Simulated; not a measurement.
## HfS2: the effect of functional

HfS2:

```xyz
3
Lattice="3.7110 0.0000 0.0000 -1.8555 3.2139 0.0000 0.0000 0.0000 6.1743" Properties=species:S:1:pos:R:3 pbc="T T T"
Hf    0.0000    0.0000    0.0000
S     0.0000    2.1426    1.4574
S     1.8555    1.0713    4.7169
```

The cell is a database's computed one.

The cell isn't the ideal one: volume scaled by 1.06.

Alike in all runs:

* Program: an electronic-structure code
* Task: single point
* Potentials or basis: all-electron LAPW, scalar-relativistic
* Basis error allowed: 0.002 eV/atom
* k mesh: 8 × 8 × 5
* Occupations: fermi-dirac, width 0.05 eV
* Spin: no spin polarisation

```tsv
functional	cutoff	gap on the mesh (eV)	pressure (GPa)	largest force (eV/Å)
LDA	224 eV (chosen from the basis error)	1.10	-8.3	0.84
PBEsol	223 eV (chosen from the basis error)	?	?	?
r2SCAN	223 eV (chosen from the basis error)	1.58	-4.5	0.61
```

Task: What does the run with functional PBEsol give?

Result: gap on the mesh 1.17 eV; pressure -6.1 GPa; largest force 0.66 eV/Å.

Caveats: spin-orbit coupling is left out, which moves the levels of the heavy elements; an odd mesh through Γ misses points on the zone boundary, where band edges often lie; this functional lacks dispersion, which binds the layers, so the pressure and a relaxed spacing across them are unreliable (some runs).

Wall-clock times with 3 atoms in the input: LDA single point, 3.5 s; PBEsol single point, 3.8 s; r2SCAN single point, 4.7 s. They ran on 2 threads of AMD EPYC 9R45 (Zen 5). Launch command: `dft run input.yaml --threads 2 --pin off --max-ram 6144MiB --backend cpu --events-out ev --progress --plain --runs-dir out`. Each time covers all that its run computed. The hosts were shared with other jobs. The program was a development build.
